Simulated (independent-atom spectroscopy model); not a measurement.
**Microprobe k-ratios of K₂NaAlF₆**

Material: K₂NaAlF₆, density 3.009 g/cm³ (from a cell in the Crystallography Open Database). Simulated microprobe data: single-scattering Monte Carlo (8000 tracks, Dirac elastic cross sections, Joy-Luo stopping), k-ratios against notional pure-element standards, absorption on the way out, no fluorescence or Coster-Kronig feeding. H to Be give no line. Absorption of lines under 1 keV comes from tables that are poor there, so their k-ratios are uncertain by tens of per cent; lines near an edge of the matrix are ill-defined too.

Input settings:

```yaml
task: "epma"
elements: ["K", "Na", "Al", "F"]
counts: [2, 1, 1, 6]
density: 3.009   # g/cm^3
beam_energy: 20.0   # keV
take_off_angle: 40   # deg
```

Beam 20 keV at normal incidence, take-off angle 40°.

```
 line  mass share (%)  k-ratio  k / mass fraction  escaping fraction  mean depth (nm)
 K Kα            32.3    0.297               0.92               0.89              980
Na Kα             9.5   0.0318               0.33               0.25             1100
Al Kα            11.1   0.0624               0.56               0.47             1100
 F Kα            47.1    0.165               0.35               0.21             1100
```

Run: 0.87 s of CPU time on 1 thread of Intel(R) Xeon(R) Processor @ 2.60GHz (shared host), peak memory 0.87 GiB. The time includes the standards where they had not yet been cached.
